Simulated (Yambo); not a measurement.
# AlP (F-43m) in Yambo: notebook, part 2 of 2

Yambo 5.3.0. Earlier steps stand in the parts before.

## 3. Hartree-Fock levels, PBEsol

Contents of hf2.in:

```
rim_cut
HF_and_locXC
RandQpts= 1000000
RandGvec= 50 RL
EXXRLvcs= 44 Ry
VXCRLvcs= 44 Ry
% QPkrange
 1 | 16 | 2 | 6 |
%
```

Contents of scf.in:

```
&CONTROL
  calculation = 'scf'
  prefix = 'pwscf'
  outdir = './tmp'
  pseudo_dir = './pseudo'
/
&SYSTEM
  ibrav = 0
  nat = 2
  ntyp = 2
  ecutwfc = 44
  nbnd = 9
  occupations = 'smearing'
  smearing = 'fd'
  degauss = 0.00367493
  force_symmorphic = .true.
/
&ELECTRONS
  conv_thr = 4d-10
  electron_maxstep = 120
  mixing_beta = 0.5
/
ATOMIC_SPECIES
P     30.9738 P.upf
Al    26.9815 Al.upf
CELL_PARAMETERS bohr
   0.0000000000    5.1504485527    5.1504485527
   5.1504485527    0.0000000000    5.1504485527
   5.1504485527    5.1504485527    0.0000000000
ATOMIC_POSITIONS bohr
P      7.7256728290    7.7256728290    7.7256728290
Al     0.0000000000    0.0000000000    0.0000000000
K_POINTS automatic
8 8 8 0 0 0
```

Contents of nscf.in:

```
&CONTROL
  calculation = 'nscf'
  prefix = 'pwscf'
  outdir = './tmp'
  pseudo_dir = './pseudo'
/
&SYSTEM
  ibrav = 0
  nat = 2
  ntyp = 2
  ecutwfc = 44
  nbnd = 154
  occupations = 'fixed'
  force_symmorphic = .true.
/
&ELECTRONS
  conv_thr = 1d-08
  diago_full_acc = .true.
  diago_thr_init = 1d-06
/
ATOMIC_SPECIES
P     30.9738 P.upf
Al    26.9815 Al.upf
CELL_PARAMETERS bohr
   0.0000000000    5.1504485527    5.1504485527
   5.1504485527    0.0000000000    5.1504485527
   5.1504485527    5.1504485527    0.0000000000
ATOMIC_POSITIONS bohr
P      7.7256728290    7.7256728290    7.7256728290
Al     0.0000000000    0.0000000000    0.0000000000
K_POINTS automatic
6 6 6 0 0 0
```

Potentials or basis: PseudoDojo 0.4.1 SR PBEsol standard.

Started as:

```sh
> OMP_NUM_THREADS=1 pw.x -in scf.in > scf.out
> OMP_NUM_THREADS=1 pw.x -in nscf.in > nscf.out
> cd tmp/pwscf.save; p2y; mv SAVE ../..; cd ../..
> OMP_NUM_THREADS=1 yambo
> mkdir -p hf2; ln -s $PWD/g0w00/ndb.RIM hf2/
> OMP_NUM_THREADS=1 yambo -F hf2.in -J hf2 -C hf2_out
```

Yambo's report:

```text
[... sections 02.01 to 02.04 as in the set-up run ...]

  [02.05] Energies & Occupations
  ==============================

  [X] === General ===
  [X] Electronic Temperature                        :  0.000000  0.000000 [eV K]
  [X] Bosonic    Temperature                        :  0.000000  0.000000 [eV K]
  [X] Finite Temperature mode                       : no
  [X] El. density                                   :  0.19757E+24 [cm-3]
  [X] Fermi Level                                   :  5.024797 [eV]

  [X] === Gaps and Widths ===
  [X] Conduction Band Min                           :  1.425586 [eV]
  [X] Valence Band Max                              :  0.000000 [eV]
  [X] Filled Bands                                  :   4
  [X] Empty Bands                                   :    5  154
  [X] Direct Gap                                    :  3.214669 [eV]
  [X] Direct Gap localized at k                     :  1
  [X] Indirect Gap                                  :  1.425586 [eV]
  [X] Indirect Gap between kpts                     :   1  13
  [X] Last valence band width                       :  2.729203 [eV]
  [X] 1st conduction band width                     :  2.868201 [eV]

 [03] Transferred momenta grid and indexing
 ==========================================

 IBZ Q-points                                      :  16
 BZ  Q-points                                      :  216

 K/Q-points units:
 rlu = crystal or reduced units; cc = cartesian coordinates; iku = interal k-units

 Q [ 1]         [rlu]:  0.000000  0.000000  0.000000
 Q [ 2]         [rlu]:  0.73490E-19  0.73490E-19  0.16667
 Q [ 3]         [rlu]:  0.14698E-18  0.14698E-18  0.33333
 Q [ 4]         [rlu]: -0.12730E-16 -0.12730E-16 -0.50000
 Q [ 5]         [rlu]:  0.26707E-17  0.16667      0.16667
 Q [ 6]         [rlu]: -0.49303E-17  0.16667      0.33333
 Q [ 7]         [rlu]: -0.32612E-16  0.16667      0.50000
 Q [ 8]         [rlu]: -0.12730E-16  0.16667     -0.33333
 Q [ 9]         [rlu]: -0.14698E-18  0.16667     -0.16667
 Q [10]         [rlu]:  0.53413E-17  0.33333      0.33333
 Q [11]         [rlu]:  0.25754E-17  0.33333      0.50000
 Q [12]         [rlu]: -0.10302E-16  0.33333     -0.33333
 Q [13]         [rlu]: -0.80120E-17 -0.50000     -0.50000
 Q [14]         [rlu]:  0.166667  0.333333  0.500000
 Q [15]         [rlu]:  0.166667  0.333333 -0.333333
 Q [16]         [rlu]:  0.166667 -0.500000 -0.333333

 [04] Coloumb potential Random Integration (RIM)
 ===============================================

 Summary of Coulomb integrals for non-metallic bands |Q|[au] RIM/Bare

 Q [1] 0.100000E-4 0.995998 * Q [2] 0.176082 1.064955
 Q [5] 0.203322 1.063898 * Q [9] 0.287540 1.026684
 Q [6] 0.337171 1.019411 * Q [3] 0.352163 1.016875
 Q [10] 0.406643 1.013693 * Q [8] 0.443129 1.011233
 Q [14] 0.454641 1.010526 * Q [7] 0.498034 1.008771
 Q [11] 0.528245 1.008024 * Q [4] 0.528245 1.007943
 Q [12] 0.575080 1.006889 * Q [15] 0.601433 1.006278
 Q [13] 0.609965 1.006111 * Q [16] 0.642959 1.005434

 [05] Local Exchange-Correlation + Non-Local Fock
 ================================================

 [VXC] Plane waves :  1411
 [EXS] Plane waves :  1411

 QP @ state[ 1 ] K range:   1  16
 QP @ state[ 1 ] b range:   2   6

 [WF-HF/Rho loader] Normalization (few states)  min/max  :  0.12981E-15   1.0000

 [xc] Functional : Perdew, Burke & Ernzerhof SOL(X)+Perdew, Burke & Ernzerhof SOL(C)
 [xc] LIBXC used to calculate xc functional
  PP Number of Atomic Species                      :  2
  NLCC RL compoments                               :  10849
  PP Number of Atomic Species                      :  2
  NLCC RL compoments                               :  10849
 [WR./hf2//ndb.HF_and_locXC]-----------------------------------------------------
  Brillouin Zone Q/K grids (IBZ/BZ)                :   16  216   16  216
  RL vectors                                       :  1837 [WF]
  Fragmentation                                    : no
  Electronic Temperature                           :  0.000000 [K]
  Bosonic    Temperature                           :  0.000000 [K]
  Green`s function   wavefunctions                 : Perdew, Burke & Ernzerhof SOL(X)+Perdew, Burke & Ernzerhof SOL(C)
  Total number of QP states                        :   80
  Exchange RL vectors                              :  1411
  Exchange summation bands                         :   4
  RIM RL components                                :   51
  RIM random points                                :  1000000

 [xc] E_xc :  -2.479575 [Ha]
      E_xc :  -4.959149 [Ry]

  Local XC kind (lXC) : Perdew, Burke & Ernzerhof SOL(X)+Perdew, Burke & Ernzerhof SOL(C)
  Non-Local XC kind (nlXC) : Hartree-Fock

  Corrections @ K [1] :  [eV]
 <2|nlXC|2> = -13.95176 -0.20152E-16 <2|lXC|2> = -11.79212  0.000000
 <3|nlXC|3> = -13.95176 -0.10200E-16 <3|lXC|3> = -11.79212 -0.18882E-15
 <4|nlXC|4> = -13.95176  0.11965E-16 <4|lXC|4> = -11.79212  0.000000
 <5|nlXC|5> = -5.739982 -0.42697E-18 <5|lXC|5> = -10.11681  0.000000
 <6|nlXC|6> = -5.046817 -0.19303E-17 <6|lXC|6> = -9.579246  0.000000

  Corrections @ K [2] :  [eV]
 <2|nlXC|2> = -13.77810 -0.21931E-16 <2|lXC|2> = -11.04658  0.000000
 <3|nlXC|3> = -13.89210 -0.55172E-17 <3|lXC|3> = -11.65804  0.000000
 <4|nlXC|4> = -13.89211 -0.10427E-16 <4|lXC|4> = -11.65804  0.000000
 <5|nlXC|5> = -5.409580  0.20714E-17 <5|lXC|5> = -9.762055  0.000000
 <6|nlXC|6> = -4.998734 -0.16438E-17 <6|lXC|6> = -9.681286  0.000000

  Corrections @ K [3] :  [eV]
 <2|nlXC|2> = -14.38608 -0.25138E-16 <2|lXC|2> = -10.40687 -0.18882E-15
 <3|nlXC|3> = -13.93549  0.37967E-17 <3|lXC|3> = -11.52730  0.000000
 <4|nlXC|4> = -13.93550 -0.90369E-17 <4|lXC|4> = -11.52730  0.000000
 <5|nlXC|5> = -5.467767  0.51736E-18 <5|lXC|5> = -9.643207 -0.18882E-15
 <6|nlXC|6> = -4.709516 -0.70131E-18 <6|lXC|6> = -9.434928  0.000000

  Corrections @ K [4] :  [eV]
 <2|nlXC|2> = -14.51858 -0.28478E-17 <2|lXC|2> = -9.963548  0.000000
 <3|nlXC|3> = -13.98289 -0.24732E-17 <3|lXC|3> = -11.49493  0.000000
 <4|nlXC|4> = -13.98289  0.21236E-17 <4|lXC|4> = -11.49493  0.000000
 <5|nlXC|5> = -5.545040 -0.18414E-18 <5|lXC|5> = -9.653546  0.18882E-15
 <6|nlXC|6> = -4.629936  0.12240E-17 <6|lXC|6> = -9.291475  0.000000

  Corrections @ K [5] :  [eV]
 <2|nlXC|2> = -13.89597  0.48599E-17 <2|lXC|2> = -11.27910  0.000000
 <3|nlXC|3> = -13.74463  0.34431E-17 <3|lXC|3> = -11.34625  0.000000
 <4|nlXC|4> = -13.74463 -0.58083E-17 <4|lXC|4> = -11.34625  0.000000
 <5|nlXC|5> = -4.977826  0.17595E-17 <5|lXC|5> = -9.210909  0.000000
 <6|nlXC|6> = -5.569218  0.15056E-17 <6|lXC|6> = -10.16705  0.000000
[... 57 lines left out ...]
  Corrections @ K [14] :  [eV]
 <2|nlXC|2> = -14.60570 -0.92931E-17 <2|lXC|2> = -10.58077 -0.23602E-16
 <3|nlXC|3> = -13.61118 -0.14937E-16 <3|lXC|3> = -10.48383  0.18882E-15
 <4|nlXC|4> = -13.57427 -0.44903E-17 <4|lXC|4> = -10.91118  0.000000
 <5|nlXC|5> = -5.041160 -0.13015E-17 <5|lXC|5> = -9.306544  0.000000
 <6|nlXC|6> = -5.032360 -0.27436E-17 <6|lXC|6> = -9.653344  0.000000

  Corrections @ K [15] :  [eV]
 <2|nlXC|2> = -14.54173  0.37265E-17 <2|lXC|2> = -10.24859  0.000000
 <3|nlXC|3> = -13.71348 -0.25109E-17 <3|lXC|3> = -10.37267  0.000000
 <4|nlXC|4> = -13.49636  0.23732E-17 <4|lXC|4> = -10.69530 -0.47204E-16
 <5|nlXC|5> = -5.149402 -0.22228E-17 <5|lXC|5> = -9.435415  0.000000
 <6|nlXC|6> = -4.849051  0.22140E-18 <6|lXC|6> = -9.546787  0.000000

  Corrections @ K [16] :  [eV]
 <2|nlXC|2> = -14.66251 -0.15052E-16 <2|lXC|2> = -10.32348  0.000000
 <3|nlXC|3> = -13.71134  0.10116E-16 <3|lXC|3> = -10.44956  0.000000
 <4|nlXC|4> = -13.35106  0.12133E-16 <4|lXC|4> = -10.31493 -0.47204E-16
 <5|nlXC|5> = -5.124194  0.11020E-18 <5|lXC|5> = -9.203287  0.000000
 <6|nlXC|6> = -5.197396 -0.16744E-18 <6|lXC|6> = -9.649025 -0.47204E-16

  [05.01] Hartree-Fock occupations report
  =======================================

  [Hartree-Fock] === General ===
  [Hartree-Fock] Electronic Temperature             :  0.000000  0.000000 [eV K]
  [Hartree-Fock] Bosonic    Temperature             :  0.000000  0.000000 [eV K]
  [Hartree-Fock] Finite Temperature mode            : no
  [Hartree-Fock] El. density                        :  0.19757E+24 [cm-3]
  [Hartree-Fock] Fermi Level                        :  5.024797 [eV]

  [Hartree-Fock] === Gaps and Widths ===
  [Hartree-Fock] Conduction Band Min                :  5.156051 [eV]
  [Hartree-Fock] Valence Band Max                   : -2.159638 [eV]
  [Hartree-Fock] Filled Bands                       :   4
  [Hartree-Fock] Empty Bands                        :    5  154
  [Hartree-Fock] Direct Gap                         :  9.751132 [eV]
  [Hartree-Fock] Direct Gap localized at k          :  1
  [Hartree-Fock] Indirect Gap                       :  7.315689 [eV]
  [Hartree-Fock] Indirect Gap between kpts          :   1  13
  [Hartree-Fock] Last valence band width            :  3.605701 [eV]
  [Hartree-Fock] 1st conduction band width          :  3.746881 [eV]
```

Results:

| Item | Value |
| --- | --- |
| Band gap on the k mesh, mean-field level | 1.43 eV, indirect (least direct gap 3.21 eV) |
| Quasiparticle gap | 7.32 eV |
| Least direct quasiparticle gap | 9.75 eV |
| Quasiparticle gap at Γ | 9.75 eV |
| Band gap of the same states before the correction | 1.43 eV |

Quasiparticle terms (eV):
| k point | band | Kohn-Sham level | Vxc | Σx | Σc | Z | result |
| --- | --- | --- | --- | --- | --- | --- | --- |
| (0.000, 0.000, 0.000) | 2 | 0.00 | -11.79 | -13.95 | - | - | -2.16 |
| (0.000, 0.000, 0.000) | 3 | 0.00 | -11.79 | -13.95 | - | - | -2.16 |
| (0.000, 0.000, 0.000) | 4 | 0.00 | -11.79 | -13.95 | - | - | -2.16 |
| (0.000, 0.000, 0.000) | 5 | 3.21 | -10.12 | -5.74 | - | - | 7.59 |
| (0.000, 0.000, 0.000) | 6 | 4.51 | -9.58 | -5.05 | - | - | 9.04 |
| (0.000, 0.000, 0.167) | 2 | -1.90 | -11.05 | -13.78 | - | - | -4.63 |
| (0.000, 0.000, 0.167) | 3 | -0.25 | -11.66 | -13.89 | - | - | -2.48 |
| (0.000, 0.000, 0.167) | 4 | -0.25 | -11.66 | -13.89 | - | - | -2.48 |
| (0.000, 0.000, 0.167) | 5 | 3.55 | -9.76 | -5.41 | - | - | 7.90 |
| (0.000, 0.000, 0.167) | 6 | 4.94 | -9.68 | -5.00 | - | - | 9.62 |
| (0.000, 0.000, 0.333) | 2 | -4.40 | -10.41 | -14.39 | - | - | -8.37 |
| (0.000, 0.000, 0.333) | 3 | -0.62 | -11.53 | -13.94 | - | - | -3.03 |
| (0.000, 0.000, 0.333) | 4 | -0.62 | -11.53 | -13.94 | - | - | -3.03 |
| (0.000, 0.000, 0.333) | 5 | 2.98 | -9.64 | -5.47 | - | - | 7.15 |
| (0.000, 0.000, 0.333) | 6 | 4.98 | -9.43 | -4.71 | - | - | 9.70 |
| (0.000, 0.000, -0.500) | 2 | -5.61 | -9.96 | -14.52 | - | - | -10.16 |
| (0.000, 0.000, -0.500) | 3 | -0.77 | -11.49 | -13.98 | - | - | -3.26 |
| (0.000, 0.000, -0.500) | 4 | -0.77 | -11.49 | -13.98 | - | - | -3.26 |
| (0.000, 0.000, -0.500) | 5 | 2.74 | -9.65 | -5.55 | - | - | 6.85 |
| (0.000, 0.000, -0.500) | 6 | 4.74 | -9.29 | -4.63 | - | - | 9.40 |

## 4. How close it comes

Step 2. Measured gap of AlP: 2.505 eV (indirect; 4.2 K; a printed reference work, data compilation). This calculation gives 2.39 eV (-0.12 eV). The value is that of G0W0 on PBEsol, without temperature or zero-point motion.

Step 3. Measured gap of AlP: 2.505 eV (indirect; 4.2 K; a printed reference work, data compilation). This calculation gives 7.32 eV (+4.81 eV). So large a miss can be the level of theory's own, or it may mean another phase, state or a wrong row. The value is that of Hartree-Fock on PBEsol, without temperature or zero-point motion.
